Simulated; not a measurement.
# ZrS: a faulty run and its cure

Someone meant to compute ZrS with r2SCAN, plane waves and PAW and wrote this input.

```yaml
crystal:
  lattice:
    - [0.0, 2.625, 2.625]
    - [2.625, 0.0, 2.625]
    - [2.625, 2.625, 0.0]
  atoms:
    - { symbol: Zr, position: [0.0823735268, -0.0426740582, -0.0669255726] }
    - { symbol: S, position: [0.4890171572, 0.5058265442, 0.483352108] }
basis:
  ecutwfc: 500
kpoints:
  mp_grid: { grid: [6, 6, 6] }
hamiltonian:
  xc: r2scan
scf:
  occupations: { method: gaussian, width: 0.1 }
output:
  forces: true
  stress: true
  eigenvalues: true
relax:
  adjacent_minimum: "off"
  f_tol: 0.005
  max_steps: 1
  cell: { stress_tol: 0.05 }
```

Command:

```bash
dft run input.yaml --threads 1 --pin off --max-ram 2560MiB --backend cpu --events-out ev --progress --plain --runs-dir out
```

The program printed (HF is the Harris–Foulkes energy, dr2 the density residual in eV):

```text
Bands: 13, of which v1, the nominal top of the filled ones, is band 9 counted from 1 (8 counted from 0)
Symmetry: 1 space group operations
Space group: P1 (ITA 1), of the structure as read, at distance tolerance 3.3e-5 Å
k-points: 112 of 216 (time reversal used)
PAW frozen core: Zr, regenerated for the run's functional (the file was generated under x = pbe(κ = 0.804, μ = 0.2195), c = pbe(β = 0.0667))
PAW frozen core: S, regenerated for the run's functional (the file was generated under x = pbe(κ = 0.804, μ = 0.2195), c = pbe(β = 0.0667))
Initial density: superposition of atomic densities, corrected by the library's trained network
SCF iter   1: HF=-5103.627986 eV  Δρ=7.72e-3  dr2=2.15e-2  dr2_τ=2.16e-2
SCF iter   2: HF=-5103.691717 eV  Δρ=4.99e-3  dr2=8.72e-3  dr2_τ=2.60e-4
SCF iter   3: HF=-5103.691642 eV  Δρ=9.43e-4  dr2=2.72e-4  dr2_τ=8.83e-5
SCF iter   4: HF=-5103.691730 eV  Δρ=3.59e-4  dr2=2.88e-5  dr2_τ=2.30e-6
   ...
SCF iter   8: HF=-5103.691757 eV  Δρ=1.64e-6  dr2=1.17e-9  dr2_τ=4.13e-11
SCF iter   9: HF=-5103.691757 eV  Δρ=3.18e-7  dr2=4.65e-11  dr2_τ=1.97e-12
SCF iter  10: F=-5103.691757 eV  HF=-5103.691757 eV  Δρ=5.61e-8  dr2=7.89e-13  dr2_τ=7.58e-14
SCF 1 converged in 10 iterations: F = -5103.691757 eV  dr2 = 7.89e-13
relax step   1: F+E_penalty+E_count = -5103.69175704 eV  Δ(F+E_penalty+E_count) = +0.000e0 eV  max|allowed force component| = 1.765e0 eV/Å  Δτ_max = 0.0000 Å  P = +3.573 GPa  Ω = 36.176 Å³  (10 SCF iters, accepted)
Step failed. What follows is not a result of the run: it is the report of the last solve that finished, which converged after 10 SCF iterations.
Free energy (F): -5103.691757 eV
E sigma→0 (E₀):  -5103.689141 eV
Entropy (-TS):   -0.005233 eV (-2.616 meV/atom)
Fermi energy:    14.680675 eV
--- Forces (eV/Å), atoms counted from 1 ---
  atom   1  Zr     1.76473392    -0.65860483    -0.68200708
  atom   2  S     -1.76473214     0.65860314     0.68200265
--- Stress (GPa, compression-positive) ---
       11.217955       1.310100       1.383239
        1.310100      -0.348997      -0.241475
        1.383239      -0.241475      -0.149319
  P = ⅓ Tr σ = 3.5732 GPa (35.732 kbar)
```

**Question.** Which fault does the input hold?
A. A smearing that washes the moments out
B. A relaxation cut at too few steps
C. Cartesian positions typed as fractional ones
D. No spin polarisation on a magnet
E. Starting moments without spin polarisation

**Answer.** B. Forces or stress still stood over their tolerances at the last step allowed. The cure is more steps.

Mended input, as a difference:

```diff
 relax:
-  max_steps: 1
+  max_steps: 100
```

Result of the mended run: a pressure of 0.00 GPa, no gap.

The mended run took 46 s on 1 thread of Intel(R) Xeon(R) Platinum 8559C (Emerald Rapids), on a shared host, peak memory 0.58 GiB.